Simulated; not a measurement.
Polymorphs of CdP₄

These are results of DFT PBE, scalar-relativistic, plane waves, PAW, not measurements. Settings: cutoff 420 eV, Γ-centred meshes spaced at most about 0.3 Å⁻¹, and about 0.25 Å⁻¹ or finer for metals (2π included), Gaussian smearing. No spin polarisation.

Formation energies are uncorrected and refer to the elements' standard structures at the same level. The references include black phosphorus.

All energies are static (0 K, no zero-point motion). Only the structures computed here compete, so a lower one can exist. Weakly bound directions are ill-defined at this level, which has no dispersion term (F-43m, P6/mmm, P4/mmm), and this can change margins and order among such cells. Kohn–Sham gaps at this level usually fall short of measured ones. The reference form of P is held partly by dispersion forces, which this level lacks.

Invented guesses and database cells were relaxed alike, and ends that match in structure were merged. ΔE counts from the first row. Coordination counts P atoms around Cd (those within 1.25 times the shortest such distance or 1.15 times the sum of covalent radii; a plus sign parts nearer from farther groups; the shortest distance is added where it is long for a bond). The ends were matched against large subsets of the Crystallography Open Database and the Materials Project, so a missing match doesn't prove that a structure is unreported.

| # | reached from | type and space group | atoms | Å³/atom | coordination | ΔE (meV/atom) | gap on mesh (eV) | in databases |
| --- | --- | --- | --- | --- | --- | --- | --- | --- |
| 1 | a Materials Project cell | P2_1/c (No. 14) | 10 | 21.1 | Cd 6 | 0 | 0.49 | Materials Project, matches COD |
| 2 | a relaxed cell, shaken at random and relaxed again | P-1 (No. 2) | 5 | 21.6 | Cd 4+4 | 171 | 0.00 | no match |
| 3 | a relaxed cell, shaken at random and relaxed again | Cm (No. 8) | 5 | 21.2 | Cd 5 | 199 | 0.00 | no match |
| 4 | SO4 type (F-43m) | F-43m (No. 216) | 5 | 95.4 | Cd 4 from 4.0 Å | 339 | 3.27 | no match |
| 5 | random cell | P6/mmm (No. 191) | 5 | 22.3 | Cd 12 | 448 | 0.00 | no match |
| 6 | OsCl4 type (Cmmm) | Cmmm (No. 65) | 5 | 21.1 | Cd 4+2 | 520 | 0.00 | no match |
| 7 | random cell | P4/mmm (No. 123) | 5 | 33.4 | Cd 8 | 752 | 0.00 | no match |
| 8 | CrGa4 type (Im-3m) | Im-3m (No. 229) | 5 | 21.1 | Cd 8 | 1059 | 0.00 | no match |
| 9 | Ni4N type (Pm-3m) | Pm-3m (No. 221) | 5 | 23.3 | Cd 6 | 1702 | 0.00 | no match |

The lowest: Space group P2_1/c (No. 14), monoclinic, a = 5.324 Å, b = 5.204 Å, c = 7.717 Å, β = 99.3°. Cd is surrounded by 4 P at 2.66–2.78 Å and 2 P at 2.98 Å; P on its first site has 3 P at 2.20–2.28 Å and 1 Cd at 2.98 Å; P on its second site has 2 P at 2.20 Å and 2 Cd at 2.66–2.78 Å. Its energy over the elements is −0.098 eV/atom. It is a structure that the Crystallography Open Database (COD) lists.

```cif
data_structure
_symmetry_space_group_name_H-M 'P2_1/c'
_symmetry_Int_Tables_number 14
_cell_length_a 5.3243
_cell_length_b 5.2044
_cell_length_c 7.7175
_cell_angle_alpha 90.000
_cell_angle_beta 99.267
_cell_angle_gamma 90.000
_cell_volume 211.06
loop_
_atom_site_label
_atom_site_type_symbol
_atom_site_symmetry_multiplicity
_atom_site_Wyckoff_symbol
_atom_site_fract_x
_atom_site_fract_y
_atom_site_fract_z
_atom_site_occupancy
Cd1 Cd 2 a 0.00000 0.50000 0.50000 1
P1 P 4 e 0.60097 0.39875 0.89949 1
P2 P 4 e 0.73799 0.71260 0.74823 1
```

The second: Space group P-1 (No. 2), triclinic, a = 4.685 Å, b = 4.700 Å, c = 4.914 Å, α = 92.0°, β = 91.2°, γ = 93.4°. Around Cd lie 4 P at 2.76–2.77 Å and 4 P at 3.33–3.36 Å; P on its first site has 2 P at 2.17–2.20 Å and 1 Cd at 2.76 Å; P on its second site is surrounded by 2 P at 2.17–2.20 Å and 1 Cd at 2.77 Å. Counting P atoms around Cd, the first has Cd 6 and the second has Cd 4+4. The first holds P–P nets (shortest 2.20 Å); the second holds P–P chains (shortest 2.17 Å). Shaken at random and relaxed again, row 5 falls into row 3, 249 meV/atom lower, so it is a saddle point or a shallow minimum. Shaken at random and relaxed again, row 6 falls into row 2, 0.35 eV/atom lower, so it is a saddle point or a shallow minimum. Cells without such a test can be saddle points.

Space group P-1 (No. 2). a = 4.685 Å, b = 4.700 Å, c = 4.914 Å, α = 92.02°, β = 91.24°, γ = 93.41°
| atom | site | symmetry | x | y | z |
| --- | --- | --- | --- | --- | --- |
| Cd | 1a | -1 | 0.0000 | 0.0000 | 0.0000 |
| P | 2i | 1 | 0.1681 | 0.5802 | 0.6428 |
| P | 2i | 1 | 0.4209 | 0.8319 | 0.3555 |

Some candidate types were left out of the draw beforehand, so a known form may be missing.
